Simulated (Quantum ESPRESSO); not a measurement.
SrC2:

```
CELL_PARAMETERS angstrom
-2.05715 2.05715 3.38300
2.05715 -2.05715 3.38300
2.05715 2.05715 -3.38300
ATOMIC_POSITIONS crystal
Sr 0.00000 0.00000 0.00000
C 0.58800 0.58800 0.00000
C 0.41200 0.41200 0.00000
```

Base run:

```yaml
Program: Quantum ESPRESSO 7.5
Functional: LDA
Potentials_or_basis: GBRV 1.5 LDA
Cutoff: 612 eV
Density_cutoff: 4898 eV
k_mesh: 6 × 6 × 6, shifted
Occupations: fermi-dirac, width 0.05 eV
Spin: no spin polarisation
```

Its results: pressure 2.8 GPa; largest force 6.358 eV/Å; electronic dielectric tensor (diagonal) 3.31, 3.31, 3.75.

Task: After a change of settings the same cell gave: pressure 5.5 GPa; largest force 7.139 eV/Å; electronic dielectric tensor (diagonal) 3.29, 3.29, 3.75. Which change was it?
A. functional from LDA to PBEsol; potentials or basis from GBRV 1.5 LDA to GBRV 1.5 PBEsol
B. functional from LDA to BLYP; potentials or basis from GBRV 1.5 LDA to GBRV 1.5 PBE
C. functional from LDA to AM05; potentials or basis from GBRV 1.5 LDA to GBRV 1.5 PBE

Result: A.

Caveats: forces of over 1 eV/Å show positions far from the minimum, so gaps and moduli don't describe the material at rest; the cell is more than 3 GPa from zero pressure, which shifts response properties (some runs).

Runs at the PBE level aren't shown here.

Run times: 5 timed runs behind this (inputs of 3 atoms) took 5.8 to 6.5 min of wall time each (median 5.9 min), on one thread of Intel Xeon at 2.5 GHz (Skylake/Cascade Lake). The hosts were shared, so the times are rough.
